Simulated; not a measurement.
YbAs:

```
Yb As
1.0
     0.00000    2.84900    2.84900
     2.84900    0.00000    2.84900
     2.84900    2.84900    0.00000
Yb As
1 1
Direct
  0.00000 0.00000 0.00000
  0.50000 0.50000 0.50000
```

- Program: an electronic-structure code
- Task: relaxation of cell and atoms
- Functional: PBEsol
- Potentials or basis: built-in PAW
- Cutoff: 420 eV (not typed: the program's choice for these potentials)
- k mesh: 8 × 8 × 8
- Occupations: fermi-dirac, width 0.05 eV
- Spin: collinear spin, ferromagnetic start
- Starting moments: [1.0, 0.0] μB
- Hubbard terms: Yb f U = 4 eV

At the start: volume 23.12 Å³/atom.

Task: Where does the relaxation end?

Result: It ends after 6 steps and the volume is 23.84 Å³/atom (+3.1 %); space group Fm-3m (No. 225, to 0.05 Å); moment 0.00 μB per cell.

The path:
| step | energy change (eV) | largest force (eV/Å) | volume (Å³) |
| --- | --- | --- | --- |
| 1 | 0.0000 | 0.0000 | 46.25 |
| 2 | -0.0046 | 0.0000 | 48.59 |
| 3 | -0.0079 | 0.0000 | 47.72 |
| 4 | -0.0079 | 0.0000 | 47.68 |
| 5 | -0.0082 | 0.0000 | 47.68 |
| 6 | -0.0082 | 0.0000 | 47.68 |

Final structure:
```
Yb As
1.0
     0.00000    2.87805    2.87805
     2.87805    0.00000    2.87805
     2.87805    2.87805    0.00000
Yb As
1 1
Direct
  0.00000 0.00000 0.00000
  0.50000 0.50000 0.50000
```

Caveat: the magnetic or orbital state may not be the lowest; the plane-wave basis is chosen anew once the cell has moved, so the energies of steps on either side of that aren't comparable; the PAW data sets come from PBE, with cores solved anew for the run's functional, which leaves a small shift of forces and pressure; the starting moments weren't kept.

Time and hardware: the PBEsol+U cell relaxation behind this (2 atoms in its input) needed 16 s (wall time) on 2 threads of AMD EPYC 7B13 (Zen 3), with a peak memory of 0.48 GiB. Launch command: `dft run input.yaml --threads 2 --pin off --max-ram 5120MiB --backend cpu --events-out ev --progress --plain --runs-dir out`. The host was shared, so the time is rough. The program was a development build.
